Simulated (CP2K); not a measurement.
**FeO (Wuestite) under changes of volume**

One of the cells (10.067 Å³/atom); the others are scaled copies at fixed shape and fractional positions:

```xyz
2
Lattice="3.0699 0.0000 0.0000 1.5670 2.6398 0.0000 1.5670 0.8921 2.4845" Properties=species:S:1:pos:R:3 pbc="T T T"
Fe    0.0000    0.0000    0.0000
O     3.1019    1.7660    1.2423
```

| Item | Value |
| --- | --- |
| Program | CP2K 2026.2 |
| Functional | PBE |
| Potentials or basis | POTENTIAL_UZH Fe GTH-PBE-q16, O GTH-PBE-q6; TZVP-MOLOPT-PBE-GTH basis |
| Density cutoff | 8163 eV |
| k mesh | 11 × 11 × 11 |
| Occupations | fermi-dirac, width 0.05 eV |
| Spin | collinear spin, ferromagnetic start |
| Starting moments | [3.0, 0.0] μB |

```csv
volume (Å³/atom),energy over the lowest point (meV/atom),pressure (GPa)
9.463,20.36,12.3
9.664,?,?
9.866,1.47,3.2
10.067,0.00,-0.7
10.268,3.12,-4.1
10.470,10.37,-7.2
10.671,21.25,-10.0
```

Problem. What does the run at 9.664 Å³/atom give?

Solution. Energy over the lowest point 8.06 meV/atom; pressure 7.5 GPa.

Worked out: A Birch-Murnaghan fit of order 3 (a polynomial in V^(-2/3)) to the other rows has its minimum at 10.03 Å³/atom with B0 = V·E''(V) = 185 GPa and B' = 4.5 at fixed shape and positions, which overstates the stiffness. It gives 8.07 meV/atom at 9.664 Å³/atom, against the run's 8.06, and -dE/dV = 7.4 GPa, against 7.5.

Energies are extrapolated to zero smearing.

Caveats: the basis of atomic orbitals isn't converged, which shifts pressures, moduli and gaps; a cell with one magnetic atom can't hold antiferromagnetic order, which such compounds often take.

Timing: 7 timed runs behind this (PBE single point; inputs of 2 atoms) needed 2.1 to 4.4 min of wall time each (median 2.8 min), on 2 threads of Arm Neoverse V1. Launch command: `OMP_NUM_THREADS=2 cp2k.psmp -i feo_eos.inp -o feo_eos.out`. The hosts were shared with other jobs.
